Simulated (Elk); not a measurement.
An Elk run on HoRh with settings drawn from a wide range, so not all are converged; totals and levels move with the basis, and no second program has checked them. Theory: Elk 11.2.3 with local patches, DFT, Wu-Cohen GGA, all-electron APW+lo, Dirac cores, scalar-relativistic bands. Elk's input is in atomic units.

Command: `OMP_NUM_THREADS=1 elk` The run took 0.02 s on 1 thread of Intel(R) Xeon(R) Platinum 8259CL CPU @ 2.50GHz (Skylake/Cascade Lake) (shared host), peak memory 0.03 GiB.

```
tasks
  0
  110
  115
  15
  10
  21

xctype
  26

rgkmax
  6.5

gmaxvr
  14

lmaxapw
  6

lmaxo
  6

lmaxi
  3

nrmtscf
  1.5

nempty
  12

epspot
  1e-07

epsengy
  0.0001

maxscl
  60

swidth
  0.0005

stype
  1

lradstp
  4

mixtype
  1

hmaxvr
  4

nxoapwlo
  1

reducebf
  0.5

spinpol
  .true.

tforce
  .true.

autolinengy
  .true.

sppath
  './'

avec
  6.40239211023 0.00000000000 0.00000000000
  0.00000000000 6.40239211023 0.00000000000
  0.00000000000 0.00000000000 6.40239211023

atoms
  2
  'Ho.in'
  1
  0.000000000000 0.000000000000 0.000000000000   0.000 0.000 -1.000
  'Rh.in'
  1
  0.500000000000 0.500000000000 0.500000000000   0.000 0.000 0.000

ngridk
  10 10 10

wplot
  120 100 1
  -0.55 0.3

plot1d
  8 30
  0.0000000000 0.0000000000 0.0000000000
  0.0000000000 0.5000000000 0.0000000000
  0.5000000000 0.5000000000 0.0000000000
  0.0000000000 0.0000000000 0.0000000000
  0.5000000000 0.5000000000 0.5000000000
  0.0000000000 0.5000000000 0.0000000000
  0.5000000000 0.5000000000 0.5000000000
  0.5000000000 0.5000000000 0.0000000000
```

Muffin-tin radii in the species files: Ho 2.65, Rh 2.46 bohr.

The cell comes from COD entry 2310894, which wasn't checked; take it as a given geometry.

Task: What does the run give?

Result: It refused before any iteration.
```
Error(init0): requested spin-polarised run with spin-unpolarised
 exchange-correlation functional
```
